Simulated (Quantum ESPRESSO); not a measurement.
The system is Ba2IrO4.

```
CELL_PARAMETERS angstrom
-2.01654 2.01654 6.71838
2.01654 -2.01654 6.71838
2.01654 2.01654 -6.71838
ATOMIC_POSITIONS crystal
Ir 0.00000 0.00000 0.00000
Ba 0.64509 0.64509 0.00000
Ba 0.35491 0.35491 0.00000
O 0.00000 0.50000 0.50000
O 0.84579 0.84579 0.00000
O 0.15421 0.15421 0.00000
O 0.50000 0.00000 0.50000
```

The cell is a database's computed one.

Base run:

| Property | Result |
| --- | --- |
| Program | Quantum ESPRESSO 7.5 |
| Functional | LDA |
| Potentials or basis | GBRV 1.5 LDA |
| Cutoff | 612 eV |
| Density cutoff | 4898 eV |
| k mesh | 9 × 9 × 9 |
| Occupations | fermi-dirac, width 0.05 eV |
| Spin | no spin polarisation |

Its results: band gap on the k mesh none (metal or under the smearing width); pressure -8.0 GPa; largest force 0.308 eV/Å.

Q: The run is repeated on the same cell with these changes: functional from LDA to PBEsol; potentials or basis from GBRV 1.5 LDA to GBRV 1.5 PBEsol. What comes out?

A: Band gap on the k mesh none (metal or under the smearing width); pressure -4.2 GPa; largest force 0.150 eV/Å.

Caveats: spin-orbit coupling is left out, which moves the levels of the heavy elements; an odd number of electrons without spin polarisation forces a metal; a magnetic or distorted state may lie lower.

Wall times with 7 atoms in the input: LDA band structure, 12 min; PBEsol band structure, 12 min. They ran on 2 MPI ranks of Intel Xeon Platinum 8375C (Ice Lake). Each time covers all that its run computed. The hosts were shared with other jobs, which can slow a run.
